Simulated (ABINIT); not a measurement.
# WN2 (P-6m2) in ABINIT: reference runs, part 2 of 2

ABINIT 10.8.3 (patched build). The steps go on from the part before.

## Step 4: Equation of state, PBE

run.abi reads:

```
# Datasets: one volume each
ndtset 7
getwfk -1
scalecart1 3*0.9795861087
scalecart2 3*0.9864848297
scalecart3 3*0.9932883884
scalecart4 3*1.0000000000
scalecart5 3*1.0066227096
scalecart6 3*1.0131594038
scalecart7 3*1.0196128224

# Pseudopotentials
pp_dirpath "./"
pseudos "W.GGA_PBE-JTH.xml, N.GGA_PBE-JTH.xml"

# Structure
acell 3*1.0
rprim
     5.5112194210     0.0000000000     0.0000000000
    -2.7556097104     4.7728560243     0.0000000000
     0.0000000000     0.0000000000     7.3720270821
ntypat 2
znucl 74 7
natom 3
typat 1 2 2
xred
     0.6666666667     0.3333333333     0.5000000000
     0.0000000000     0.0000000000     0.1817509600
     0.0000000000     0.0000000000     0.8182490400

# Plane-wave basis
ecut 26.0
pawecutdg 48.0

# k points
kptopt 1
ngkpt 10 10 7
nshiftk 1
shiftk 0.0 0.0 0.0

# Exchange and correlation
ixc 11

# Bands and occupations
nband 16
occopt 3
tsmear 0.05 eV

# SCF cycle
nstep 100
tolvrs 1.0e-9

# Output
iomode 3
prtwf 1
prtden 0
prteig 0
prtebands 0
```

Potentials or basis: JTH PAW PBE v2.0.

Command:

```sh
> abinit run.abi > log 2>&1
```

run.abo:

```text
.Version 10.8.3 of ABINIT
 DATASET    1 : space group P-6 m 2 (#187); Bravais hP (primitive hexag.)
================================================================================
 Values of the parameters that define the memory need for DATASET  1.
     intxc =       0    ionmov =       0      iscf =      17    lmnmax =      18
     lnmax =       6     mgfft =      36  mpssoang =       3    mqgrid =    3001
     natom =       3  nloc_mem =       2    nspden =       1   nspinor =       1
    nsppol =       1      nsym =      12    n1xccc =       1    ntypat =       2
    occopt =       3   xclevel =       2
       mpw =        1174          nfft =       26244          nkpt =          56
 PAW method is used; the additional fine FFT grid is defined by:
   mgfftf=        48    nfftf =     62208
================================================================================
================================================================================
[... 71 lines left out ...]
 DATASET    7 : space group P-6 m 2 (#187); Bravais hP (primitive hexag.)
================================================================================
 Values of the parameters that define the memory need for DATASET  7.
     intxc =       0    ionmov =       0      iscf =      17    lmnmax =      18
     lnmax =       6     mgfft =      36  mpssoang =       3    mqgrid =    3001
     natom =       3  nloc_mem =       2    nspden =       1   nspinor =       1
    nsppol =       1      nsym =      12    n1xccc =       1    ntypat =       2
    occopt =       3   xclevel =       2
       mpw =        1332          nfft =       26244          nkpt =          56
 PAW method is used; the additional fine FFT grid is defined by:
   mgfftf=        48    nfftf =     62208
================================================================================
================================================================================

--------------------------------------------------------------------------------
------------- Echo of variables that govern the present computation ------------
--------------------------------------------------------------------------------
 -outvars: echo values of preprocessed input variables --------
            acell      1.0000000000E+00  1.0000000000E+00  1.0000000000E+00 Bohr
              amu      1.83850000E+02  1.40067400E+01
             ecut      2.60000000E+01 Hartree
           getwfk          -1
[... 161 lines left out ...]
 basis_size (lnmax)=  4 (lmn_size=  8), orbitals=   0   0   1   1
 Spheres core radius: rc_sph= 1.20497474
 Shapefunction is SIN type: shapef(r)=[sin(pi*r/rshp)/(pi*r/rshp)]**2
 Radius for shape functions =  1.00243812
 Compensation charge density is not taken into account in XC energy/potential

   1.27821884E+03                                ecore*ucvol(ha*bohr**3)
--------------------------------------------------------------------------------

[... 1303 lines left out ...]
-Cartesian components of stress tensor (GPa)         [Pressure= -1.5419E+01 GPa]
- sigma(1 1)=  1.35607752E+01  sigma(3 2)=  0.00000000E+00
- sigma(2 2)=  1.35607753E+01  sigma(3 1)=  0.00000000E+00
- sigma(3 3)=  1.91367600E+01  sigma(2 1)= -1.89328107E-08

== END DATASET(S) ==============================================================
================================================================================

 -outvars: echo values of variables after computation  --------
            acell      1.0000000000E+00  1.0000000000E+00  1.0000000000E+00 Bohr
           etotal1    -8.9114925107E+01
           etotal2    -8.9118398990E+01
           etotal3    -8.9120622890E+01
           etotal4    -8.9121708259E+01
           etotal5    -8.9121799642E+01
           etotal6    -8.9120975904E+01
           etotal7    -8.9119346621E+01
            fcart1     6.6500904468E-29  4.2233746606E-28 -0.0000000000E+00
                       6.6500904468E-29 -3.8394315098E-29 -9.1450006595E-03
                      -1.3300180894E-28 -3.8394315097E-28  9.1450006595E-03
            fcart2    -0.0000000000E+00 -3.0500651679E-28 -0.0000000000E+00
                      -3.9621508778E-28 -9.9127117957E-28 -7.0049141268E-03
                       3.9621508778E-28  1.2962776964E-27  7.0049141268E-03
            fcart3     3.2791766718E-29 -1.8932335343E-29  2.8912057933E-19
                      -6.5583533437E-29  3.7864670686E-29 -5.0014972516E-03
                       3.2791766718E-29 -1.8932335343E-29  5.0014972516E-03
            fcart4    -2.6057344893E-28 -1.5044215088E-28 -0.0000000000E+00
[... 52 lines left out ...]
           xangst3     1.4484189487E+00  8.3624506976E-01  1.9374630004E+00
                       1.4484190684E-10 -8.3624513904E-11  7.0427152057E-01
                       1.4484190684E-10 -8.3624513904E-11  3.1706544802E+00
           xangst4     1.4582058601E+00  8.4189554567E-01  1.9505543637E+00
                       1.4582059806E-10 -8.4189561541E-11  7.0903025626E-01
                       1.4582059806E-10 -8.4189561541E-11  3.1920784711E+00
           xangst5     1.4678631341E+00  8.4747117538E-01  1.9634723188E+00
                       1.4678599960E-10 -8.4747312735E-11  7.1372595775E-01
                       1.4678599960E-10 -8.4747312735E-11  3.2132186798E+00
           xangst6     1.4773949799E+00  8.5297438911E-01  1.9762224962E+00
                       1.4773951019E-10 -8.5297445978E-11  7.1836067171E-01
                       1.4773951019E-10 -8.5297445978E-11  3.2340843207E+00
           xangst7     1.4868053927E+00  8.5840749349E-01  1.9888102400E+00
                       1.4868016639E-10 -8.5840851762E-11  7.2293634075E-01
                       1.4868016639E-10 -8.5840851762E-11  3.2546841392E+00
             xred      6.6666666670E-01  3.3333333330E-01  5.0000000000E-01
                       3.3333336091E-11 -3.3333336091E-11  1.8175096000E-01
                       3.3333336091E-11 -3.3333336091E-11  8.1824904000E-01
 Calculation completed.
```

Wall time 3 min (1 thread of Intel Xeon Platinum 8488C (Sapphire Rapids), shared host); peak memory 0.17 GiB.

Results:

```yaml
Equilibrium_volume: 9.69 Å³/atom
Bulk_modulus_at_fixed_shape_and_positions: 363 GPa
Pressure_derivative_of_the_bulk_modulus: 4.5
```

Energy against volume, from the lowest point:
| volume (Å³/atom) | energy (meV/atom) |
| --- | --- |
| 9.004 | 62.36 |
| 9.195 | 30.85 |
| 9.387 | 10.67 |
| 9.578 | 0.83 |
| 9.770 | 0.00 |
| 9.962 | 7.47 |
| 10.153 | 22.25 |

Caveat: pressures at fixed basis lie under the slope of the energies; the cell was scaled at fixed shape and fractional positions, which overstates the stiffness of a crystal with free parameters, most of all of layers and chains.

## Step 5: Overview

| task | cell | gap on the mesh (eV) | pressure (GPa) | largest force (eV/Å) |
| --- | --- | --- | --- | --- |
| single point | as given | 1.57 | 4.2 | 0.16 |
| single point | atoms moved at random, drawn with an rms of 0.05 Å | 1.18 | 5.0 | 2.07 |
| equation of state | as given | - | - | - |

Alike in all rows: level PBE; potentials or basis JTH PAW PBE v2.0; no spin polarisation; k mesh 10 × 10 × 7; cutoff (eV) 707; smearing fermi-dirac 0.05 eV.

Caveats: spin-orbit coupling is left out, which moves the levels of the heavy elements (some runs); an odd mesh through Γ misses points on the zone boundary, where band edges often lie (some runs); pressures at fixed basis lie under the slope of the energies (some runs); the cell was scaled at fixed shape and fractional positions, which overstates the stiffness of a crystal with free parameters, most of all of layers and chains (some runs).

Absolute energies hang on the potentials; compare differences alone.
